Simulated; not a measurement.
ZnSnP$_{2}$: input, output and frames of a trajectory

Method: DFT PBE, scalar-relativistic, plane waves, PAW. Cutoff 420 eV, shifted (0.5, 0.5, 0.5 steps) 2×2×2 k-points, Fermi–Dirac smearing of 0.039 eV. The mesh is coarse. No spin polarisation.

16 atoms, starting at 1.01 times the perfect crystal's volume (space group I-42d, the cell as given, not relaxed at this level); Langevin thermostat at 450 K (friction 0.05 fs⁻¹), fixed cell; 22 steps of 3 fs. The run is short and not equilibrated.

Self-consistency was reached.

Command:
```bash
dft run input.yaml --threads 4 --pin off --max-ram 5120MiB --backend cpu --events-out ev --progress --plain --runs-dir out
```

Input:
```yaml
crystal:
  lattice:
    - [2.8331320045, -2.8331320045, 5.6809812387]
    - [2.8331320045, -2.8331320045, -5.6809812387]
    - [5.666264009, 5.666264009, 0.0]
  atoms:
    - { symbol: Zn, position: [0.0, 0.5, 0.25] }
    - { symbol: Zn, position: [0.5, 0.0, 0.75] }
    - { symbol: Zn, position: [0.0, 0.0, 0.0] }
    - { symbol: Zn, position: [0.5, 0.5, 0.5] }
    - { symbol: Sn, position: [0.5, 0.0, 0.25] }
    - { symbol: Sn, position: [0.0, 0.5, 0.75] }
    - { symbol: Sn, position: [0.5, 0.5, 0.0] }
    - { symbol: Sn, position: [0.0, 0.0, 0.5] }
    - { symbol: P, position: [0.11431154, 0.86431154, 0.23931154] }
    - { symbol: P, position: [0.61431154, 0.36431154, 0.73931154] }
    - { symbol: P, position: [0.11431154, 0.36431154, 0.01068846] }
    - { symbol: P, position: [0.61431154, 0.86431154, 0.51068846] }
    - { symbol: P, position: [0.13568846, 0.38568846, 0.48931154] }
    - { symbol: P, position: [0.63568846, 0.88568846, 0.98931154] }
    - { symbol: P, position: [0.63568846, 0.38568846, 0.26068846] }
    - { symbol: P, position: [0.13568846, 0.88568846, 0.76068846] }
basis:
  ecutwfc: 420
kpoints:
  mp_grid: { grid: [2, 2, 2], shift: [0.5, 0.5, 0.5] }
hamiltonian:
  xc: pbe
scf:
  occupations: { method: fermi_dirac, width: 0.0388 }
  lower_state_search: "off"
  convergence: { dr2_threshold: 1.0e-07 }
output:
  forces: true
  stress: true
md:
  timestep: 3.0
  n_steps: 22
  ensemble: nvt_langevin
  temperature: 450.0
  initial_velocities: maxwell_boltzmann
  seed: 22058
  friction: 0.05
```

Output (its end):
```
...
SCF 23 converged in 7 iterations: F = -43421.007604 eV  dr2 = 9.67e-8
md step    22: t =    66.00 fs T =   426.1 K  F+E_penalty+E_count = -43421.00760448 eV  E_kin = 0.881309 eV  P_inst = 2.0631 GPa (7 SCF iters)
SCF converged after 7 iterations
Free energy (F): -43421.007604 eV
Harris-Foulkes:  -43421.007605 eV  (|F-HF|=1.28e-7)
Internal energy: -43421.007604 eV  (E = F + TS)
E sigma→0 (E₀):  -43421.007604 eV
Fermi energy:    7.619370 eV
--- Per-component energies (eV) ---
  E_band       = -421.277724
  E_kinetic    = 1830.887726
  E_local      = -12801.173605  (includes V_loc(G=0)·N_el)
  E_nonlocal   = 2589.472769
  E_hartree    = 6051.114884
  E_xc         = -2567.829882
  E_vxc        = -1074.933980  (∫ρ·V_xc dr)
  E_paw        = -28412.073341  (= ΣΔE_a)
  E_vpaw       = -3067.755125  (= ΣTr[D̂ρ^β])
  E_aug_tail   = -0.001424  (compensation charges beyond the density's cutoff)
  E_ewald      = -10111.404732
  E_smearing   = -0.000000  (= −TS)
  E_closure    = -0.000000  (closes the sum)
  Σ components = -43421.007604   (vs F -43421.007604, Δ=0.00e0)
--- Forces (eV/Å), atoms counted from 1 ---
  atom   1  Zn    -0.96374071     0.56973989     0.85589133
  atom   2  Zn    -0.69367836    -0.01926336    -0.57230562
  atom   3  Zn     0.47330946     0.86677373     0.01007148
  atom   4  Zn     0.04053339     0.40242109     0.05743378
  atom   5  Sn     0.40638756    -0.36224227     0.63292147
  atom   6  Sn    -0.04373378     0.52727863     1.15847014
  atom   7  Sn    -0.37412792     0.66049227    -0.06435090
  atom   8  Sn     0.16027118    -0.48358819    -0.47518029
  atom   9  P     -0.57679308    -0.04480721    -1.03670592
  atom  10  P     -0.01941301     0.01498569    -0.56020884
  atom  11  P      1.28961699    -1.14983303    -1.38980736
  atom  12  P      0.54228682    -0.53939650     0.40978665
  atom  13  P     -0.72172525     0.74853954     0.24482228
  atom  14  P     -0.19061151     0.95062757     0.13594034
  atom  15  P      0.47434404    -1.08556753     0.11247913
  atom  16  P      0.19706244    -1.05619327     0.48072866
  max |Σ_I F_I| component: 3.30e-5 eV/Å
--- Stress (GPa, compression-positive) ---
        2.214416      -1.074905      -0.757274
       -1.074905       1.237508       0.131783
       -0.757274       0.131783       1.963199
  P = ⅓ Tr σ = 1.8050 GPa (18.050 kbar)
--- MD trajectory: 22 steps, t = 0.0 → 66.0 fs ---
  final state: T = 426.1 K   F+E_penalty+E_count = -43421.00760448 eV   E_kin = 0.881309 eV
```

Frames along the run (Å, eV/Å; dE is the potential energy from the first frame):

```xyz
16
Lattice="2.833 -2.833 5.681 2.833 -2.833 -5.681 5.666 5.666 0.000" Properties=species:S:1:pos:R:3:forces:R:3 pbc="T T T" time_fs=0.00 dE_eV=0.0000 T_K=422
Zn    2.833    0.000   -2.840    0.000    0.000    0.047
Zn    5.666    2.833    2.840    0.000    0.000    0.047
Zn    0.000    0.000    0.000    0.000    0.000    0.047
Zn    5.666    0.000    0.000    0.000    0.000    0.047
Sn    2.833    0.000    2.840    0.000    0.000    0.063
Sn    5.666    2.833   -2.840    0.000    0.000    0.063
Sn    2.833   -2.833    0.000    0.000    0.000    0.063
Sn    2.833    2.833    0.000    0.000    0.000    0.063
P     4.129   -1.417   -4.261   -0.087   -0.033   -0.055
P     6.962    1.417    1.420   -0.087   -0.033   -0.055
P     1.417   -1.295   -1.420    0.033    0.087   -0.055
P     7.083   -1.295   -1.420    0.033    0.087   -0.055
P     4.250    1.295   -1.420   -0.033   -0.087   -0.055
P     9.916    1.295   -1.420   -0.033   -0.087   -0.055
P     4.371   -1.417    1.420    0.087    0.033   -0.055
P     7.204    1.417   -4.261    0.087    0.033   -0.055
16
Lattice="2.833 -2.833 5.681 2.833 -2.833 -5.681 5.666 5.666 0.000" Properties=species:S:1:pos:R:3:forces:R:3 pbc="T T T" time_fs=6.00 dE_eV=0.0468 T_K=341
Zn    2.829   -0.015   -2.843    0.139    0.149    0.060
Zn    5.658    2.859    2.840    0.171   -0.108    0.061
Zn   -0.017   -0.002   -0.005    0.074    0.057    0.117
Zn    5.646   -0.026    0.020    0.255    0.167   -0.053
Sn    2.815   -0.016    2.844    0.237    0.252   -0.070
Sn    5.657    2.832   -2.854    0.239    0.038    0.348
Sn    2.833   -2.843   -0.004   -0.090    0.446    0.109
Sn    2.839    2.834    0.001   -0.047    0.071   -0.104
P     4.132   -1.412   -4.272   -0.140   -0.121    0.011
P     6.986    1.418    1.419   -0.458    0.004   -0.057
P     1.415   -1.261   -1.420   -0.015   -0.328   -0.059
P     7.080   -1.281   -1.439    0.031   -0.105    0.101
P     4.270    1.289   -1.403   -0.199   -0.043   -0.222
P     9.916    1.323   -1.400   -0.081   -0.440   -0.244
P     4.381   -1.412    1.419   -0.140   -0.152    0.097
P     7.209    1.417   -4.261    0.024    0.111   -0.097
16
Lattice="2.833 -2.833 5.681 2.833 -2.833 -5.681 5.666 5.666 0.000" Properties=species:S:1:pos:R:3:forces:R:3 pbc="T T T" time_fs=9.00 dE_eV=0.0922 T_K=301
Zn    2.826   -0.019   -2.844    0.221    0.189    0.040
Zn    5.658    2.867    2.841    0.179   -0.140    0.057
Zn   -0.029   -0.007   -0.006    0.112    0.116    0.075
Zn    5.634   -0.035    0.029    0.354    0.245   -0.145
Sn    2.806   -0.021    2.845    0.325    0.344   -0.197
Sn    5.653    2.830   -2.863    0.338    0.061    0.458
Sn    2.832   -2.847   -0.006   -0.190    0.642    0.154
Sn    2.842    2.838    0.002   -0.109    0.072   -0.256
P     4.134   -1.409   -4.284   -0.186   -0.167    0.092
P     6.988    1.416    1.420   -0.529    0.043   -0.102
P     1.413   -1.247   -1.427   -0.048   -0.495   -0.016
P     7.072   -1.277   -1.451    0.079   -0.138    0.214
P     4.277    1.291   -1.400   -0.259   -0.051   -0.251
P     9.909    1.340   -1.399   -0.042   -0.651   -0.261
P     4.386   -1.411    1.417   -0.280   -0.231    0.176
P     7.208    1.413   -4.268    0.033    0.161   -0.037
16
Lattice="2.833 -2.833 5.681 2.833 -2.833 -5.681 5.666 5.666 0.000" Properties=species:S:1:pos:R:3:forces:R:3 pbc="T T T" time_fs=15.00 dE_eV=0.1736 T_K=290
Zn    2.830   -0.017   -2.838    0.301    0.202   -0.126
Zn    5.671    2.881    2.840    0.083   -0.177    0.095
Zn   -0.053   -0.011    0.004    0.159    0.117   -0.079
Zn    5.620   -0.041    0.034    0.420    0.376   -0.206
Sn    2.794   -0.020    2.843    0.414    0.455   -0.244
Sn    5.652    2.830   -2.879    0.287    0.191    0.572
Sn    2.839   -2.847   -0.007   -0.503    0.967    0.276
Sn    2.845    2.843    0.003   -0.191    0.078   -0.543
P     4.137   -1.411   -4.313   -0.286   -0.159    0.301
P     6.976    1.429    1.423   -0.450   -0.014   -0.182
P     1.411   -1.227   -1.449   -0.140   -0.684    0.204
P     7.056   -1.252   -1.461    0.199   -0.325    0.273
P     4.283    1.290   -1.413   -0.303    0.040   -0.153
P     9.885    1.365   -1.396    0.227   -0.942   -0.355
P     4.391   -1.403    1.419   -0.385   -0.332    0.262
P     7.194    1.405   -4.263    0.169    0.208   -0.094
16
Lattice="2.833 -2.833 5.681 2.833 -2.833 -5.681 5.666 5.666 0.000" Properties=species:S:1:pos:R:3:forces:R:3 pbc="T T T" time_fs=21.00 dE_eV=0.2821 T_K=293
Zn    2.837   -0.008   -2.839    0.282    0.185   -0.325
Zn    5.691    2.881    2.851   -0.045   -0.104    0.081
Zn   -0.084    0.001    0.012    0.264   -0.029   -0.141
Zn    5.616   -0.048    0.019    0.286    0.519   -0.026
Sn    2.790   -0.014    2.844    0.390    0.610   -0.271
Sn    5.658    2.830   -2.884    0.071    0.338    0.599
Sn    2.850   -2.843   -0.010   -0.939    1.121    0.397
Sn    2.848    2.848    0.008   -0.207    0.109   -0.856
P     4.136   -1.400   -4.347   -0.349   -0.277    0.595
P     6.953    1.440    1.426   -0.199   -0.113   -0.263
P     1.414   -1.209   -1.473   -0.253   -0.778    0.445
P     7.036   -1.203   -1.452    0.437   -0.761    0.132
P     4.281    1.275   -1.433   -0.318    0.302   -0.007
P     9.872    1.379   -1.385    0.418   -1.060   -0.554
P     4.379   -1.397    1.409   -0.265   -0.299    0.392
P     7.177    1.397   -4.247    0.429    0.235   -0.199
16
Lattice="2.833 -2.833 5.681 2.833 -2.833 -5.681 5.666 5.666 0.000" Properties=species:S:1:pos:R:3:forces:R:3 pbc="T T T" time_fs=24.00 dE_eV=0.3547 T_K=312
Zn    2.838   -0.006   -2.842    0.301    0.206   -0.425
Zn    5.701    2.874    2.857   -0.084   -0.039    0.095
Zn   -0.095    0.009    0.015    0.302   -0.106   -0.148
Zn    5.620   -0.046    0.011    0.164    0.539    0.062
Sn    2.789   -0.011    2.843    0.410    0.704   -0.307
Sn    5.656    2.832   -2.888    0.059    0.416    0.604
Sn    2.852   -2.843   -0.012   -1.110    1.178    0.407
Sn    2.853    2.853    0.011   -0.215    0.076   -0.983
P     4.135   -1.398   -4.361   -0.342   -0.289    0.696
P     6.939    1.439    1.424   -0.070   -0.100   -0.296
P     1.414   -1.194   -1.486   -0.317   -0.902    0.556
P     7.027   -1.185   -1.447    0.565   -0.942    0.051
P     4.285    1.269   -1.450   -0.383    0.399    0.120
P     9.878    1.388   -1.382    0.376   -1.136   -0.605
P     4.371   -1.395    1.403   -0.184   -0.264    0.417
P     7.174    1.394   -4.239    0.527    0.259   -0.243
16
Lattice="2.833 -2.833 5.681 2.833 -2.833 -5.681 5.666 5.666 0.000" Properties=species:S:1:pos:R:3:forces:R:3 pbc="T T T" time_fs=30.00 dE_eV=0.4730 T_K=434
Zn    2.837   -0.002   -2.864    0.222    0.245   -0.363
Zn    5.717    2.863    2.864   -0.102    0.034    0.239
Zn   -0.107    0.019    0.009    0.333   -0.233    0.048
Zn    5.634   -0.035   -0.013   -0.132    0.553    0.284
Sn    2.787   -0.001    2.832    0.496    0.859   -0.451
Sn    5.657    2.837   -2.896    0.044    0.581    0.594
Sn    2.854   -2.845   -0.019   -1.273    1.122    0.348
Sn    2.858    2.869    0.009   -0.209   -0.080   -1.091
P     4.128   -1.381   -4.367   -0.278   -0.385    0.630
P     6.912    1.431    1.417    0.198   -0.056   -0.348
P     1.404   -1.174   -1.488   -0.221   -1.000    0.489
P     7.000   -1.168   -1.442    0.951   -1.128   -0.152
P     4.306    1.265   -1.486   -0.661    0.499    0.373
P     9.917    1.410   -1.387   -0.022   -1.262   -0.525
P     4.354   -1.385    1.383   -0.020   -0.175    0.444
P     7.169    1.378   -4.207    0.674    0.427   -0.519
16
Lattice="2.833 -2.833 5.681 2.833 -2.833 -5.681 5.666 5.666 0.000" Properties=species:S:1:pos:R:3:forces:R:3 pbc="T T T" time_fs=36.00 dE_eV=0.5317 T_K=405
Zn    2.842    0.004   -2.906   -0.008    0.276    0.029
Zn    5.746    2.857    2.873   -0.310    0.155    0.384
Zn   -0.105    0.017    0.015    0.363   -0.228    0.178
Zn    5.645   -0.013   -0.031   -0.262    0.465    0.481
Sn    2.780    0.014    2.820    0.492    0.823   -0.428
Sn    5.669    2.841   -2.907   -0.179    0.736    0.810
Sn    2.858   -2.853   -0.022   -1.330    1.011    0.262
Sn    2.857    2.885    0.010   -0.130   -0.141   -1.202
P     4.133   -1.355   -4.358   -0.346   -0.586    0.447
P     6.895    1.447    1.435    0.455   -0.292   -0.587
P     1.394   -1.174   -1.465    0.049   -0.918    0.158
P     6.984   -1.174   -1.448    1.159   -1.027   -0.151
P     4.313    1.269   -1.493   -0.807    0.574    0.318
P     9.949    1.406   -1.393   -0.271   -1.142   -0.367
P     4.325   -1.376    1.376    0.263   -0.081    0.339
P     7.163    1.376   -4.185    0.864    0.376   -0.671
16
Lattice="2.833 -2.833 5.681 2.833 -2.833 -5.681 5.666 5.666 0.000" Properties=species:S:1:pos:R:3:forces:R:3 pbc="T T T" time_fs=42.00 dE_eV=0.5602 T_K=338
Zn    2.858    0.005   -2.940   -0.303    0.367    0.389
Zn    5.765    2.861    2.888   -0.455    0.120    0.373
Zn   -0.098    0.008    0.038    0.352   -0.113    0.207
Zn    5.658    0.001   -0.043   -0.338    0.379    0.572
Sn    2.766    0.033    2.818    0.468    0.556   -0.376
Sn    5.668    2.849   -2.914   -0.145    0.761    1.011
Sn    2.852   -2.857   -0.015   -1.208    0.858    0.112
Sn    2.859    2.898    0.007   -0.012   -0.141   -1.257
P     4.152   -1.328   -4.346   -0.502   -0.770    0.242
P     6.893    1.454    1.448    0.443   -0.372   -0.709
P     1.386   -1.176   -1.423    0.264   -0.848   -0.270
P     6.972   -1.192   -1.462    1.284   -0.794   -0.008
P     4.317    1.278   -1.492   -0.868    0.564    0.255
P     9.962    1.389   -1.397   -0.347   -0.867   -0.149
P     4.296   -1.364    1.374    0.514   -0.059    0.296
P     7.165    1.375   -4.170    0.853    0.359   -0.688
16
Lattice="2.833 -2.833 5.681 2.833 -2.833 -5.681 5.666 5.666 0.000" Properties=species:S:1:pos:R:3:forces:R:3 pbc="T T T" time_fs=45.00 dE_eV=0.5710 T_K=463
Zn    2.867    0.008   -2.954   -0.451    0.407    0.540
Zn    5.772    2.860    2.889   -0.501    0.122    0.379
Zn   -0.098    0.002    0.054    0.374   -0.019    0.160
Zn    5.665    0.006   -0.039   -0.345    0.348    0.541
Sn    2.759    0.041    2.814    0.474    0.442   -0.305
Sn    5.664    2.853   -2.917   -0.039    0.713    1.093
Sn    2.849   -2.861   -0.010   -1.051    0.822    0.003
Sn    2.859    2.902    0.004    0.047   -0.143   -1.230
P     4.156   -1.323   -4.338   -0.535   -0.756    0.107
P     6.897    1.459    1.445    0.391   -0.431   -0.673
P     1.385   -1.175   -1.393    0.326   -0.849   -0.542
P     6.967   -1.199   -1.468    1.327   -0.687    0.058
P     4.318    1.275   -1.491   -0.860    0.605    0.221
P     9.973    1.379   -1.399   -0.432   -0.743   -0.044
P     4.284   -1.352    1.373    0.603   -0.142    0.277
P     7.179    1.381   -4.174    0.673    0.311   -0.588
16
Lattice="2.833 -2.833 5.681 2.833 -2.833 -5.681 5.666 5.666 0.000" Properties=species:S:1:pos:R:3:forces:R:3 pbc="T T T" time_fs=51.00 dE_eV=0.6277 T_K=550
Zn    2.881    0.013   -2.979   -0.743    0.564    0.850
Zn    5.783    2.860    2.890   -0.662    0.124    0.227
Zn   -0.100   -0.007    0.083    0.486    0.207    0.066
Zn    5.673    0.004   -0.023   -0.376    0.404    0.451
Sn    2.755    0.056    2.804    0.382    0.206    0.107
Sn    5.654    2.860   -2.914    0.188    0.639    1.213
Sn    2.835   -2.868   -0.003   -0.576    0.690   -0.184
Sn    2.851    2.902   -0.012    0.104   -0.104   -1.074
P     4.159   -1.318   -4.303   -0.515   -0.709   -0.391
P     6.910    1.456    1.450    0.179   -0.392   -0.658
P     1.380   -1.173   -1.339    0.443   -0.847   -0.969
P     6.958   -1.191   -1.476    1.362   -0.683    0.087
P     4.320    1.270   -1.494   -0.852    0.583    0.285
P     9.993    1.332   -1.414   -0.543   -0.120    0.173
P     4.270   -1.319    1.381    0.700   -0.509    0.098
P     7.187    1.415   -4.197    0.423   -0.055   -0.281
16
Lattice="2.833 -2.833 5.681 2.833 -2.833 -5.681 5.666 5.666 0.000" Properties=species:S:1:pos:R:3:forces:R:3 pbc="T T T" time_fs=57.00 dE_eV=0.7113 T_K=403
Zn    2.877    0.009   -2.986   -0.903    0.650    0.926
Zn    5.783    2.862    2.892   -0.740    0.051   -0.091
Zn   -0.096   -0.016    0.099    0.567    0.508    0.004
Zn    5.661   -0.005   -0.013   -0.300    0.453    0.338
Sn    2.758    0.059    2.800    0.237    0.049    0.469
Sn    5.647    2.862   -2.904    0.263    0.546    1.318
Sn    2.825   -2.879   -0.009   -0.358    0.616   -0.230
Sn    2.842    2.906   -0.034    0.120   -0.075   -0.761
P     4.160   -1.327   -4.276   -0.492   -0.513   -0.736
P     6.930    1.436    1.454   -0.157   -0.156   -0.676
P     1.350   -1.173   -1.305    0.705   -0.948   -1.242
P     6.964   -1.180   -1.485    1.181   -0.687    0.135
P     4.303    1.268   -1.497   -0.728    0.541    0.318
P     9.999    1.278   -1.422   -0.467    0.480    0.233
P     4.249   -1.297    1.379    0.840   -0.862   -0.025
P     7.187    1.466   -4.221    0.232   -0.653    0.019
16
Lattice="2.833 -2.833 5.681 2.833 -2.833 -5.681 5.666 5.666 0.000" Properties=species:S:1:pos:R:3:forces:R:3 pbc="T T T" time_fs=60.00 dE_eV=0.7557 T_K=399
Zn    2.879    0.009   -2.992   -0.946    0.635    0.942
Zn    5.781    2.865    2.897   -0.715    0.035   -0.265
Zn   -0.089   -0.023    0.105    0.558    0.659   -0.011
Zn    5.648   -0.009   -0.010   -0.160    0.431    0.254
Sn    2.760    0.055    2.799    0.258   -0.002    0.597
Sn    5.645    2.862   -2.902    0.177    0.546    1.342
Sn    2.819   -2.886   -0.015   -0.332    0.670   -0.220
Sn    2.838    2.914   -0.046    0.156   -0.152   -0.643
P     4.165   -1.336   -4.269   -0.510   -0.394   -0.859
P     6.933    1.430    1.452   -0.263   -0.094   -0.633
P     1.325   -1.176   -1.301    0.926   -1.012   -1.309
P     6.978   -1.175   -1.494    0.941   -0.682    0.214
P     4.300    1.260   -1.498   -0.735    0.601    0.305
P     9.998    1.262   -1.419   -0.380    0.643    0.213
P     4.249   -1.296    1.376    0.798   -0.971   -0.053
P     7.181    1.489   -4.231    0.227   -0.913    0.124
16
Lattice="2.833 -2.833 5.681 2.833 -2.833 -5.681 5.666 5.666 0.000" Properties=species:S:1:pos:R:3:forces:R:3 pbc="T T T" time_fs=66.00 dE_eV=0.8146 T_K=426
Zn    2.890    0.009   -2.992   -0.964    0.570    0.856
Zn    5.776    2.880    2.913   -0.694   -0.019   -0.572
Zn   -0.067   -0.039    0.115    0.473    0.867    0.010
Zn    5.639   -0.022   -0.007    0.041    0.402    0.057
Sn    2.763    0.055    2.805    0.406   -0.362    0.633
Sn    5.648    2.859   -2.894   -0.044    0.527    1.158
Sn    2.806   -2.892   -0.023   -0.374    0.660   -0.064
Sn    2.831    2.930   -0.068    0.160   -0.484   -0.475
P     4.173   -1.364   -4.260   -0.577   -0.045   -1.037
P     6.900    1.415    1.453   -0.019    0.015   -0.560
P     1.290   -1.173   -1.308    1.290   -1.150   -1.390
P     7.006   -1.179   -1.515    0.542   -0.539    0.410
P     4.302    1.240   -1.493   -0.722    0.749    0.245
P     9.992    1.234   -1.402   -0.191    0.951    0.136
P     4.268   -1.297    1.363    0.474   -1.086    0.112
P     7.166    1.503   -4.266    0.197   -1.056    0.481
```

Wall time of the runs with 16 atoms in the input: PBE single point, 4.8 s; PBE dynamics run, 81 s. They ran on 4 threads (processor not recorded). This isn't a like-for-like benchmark. The program was a development build.
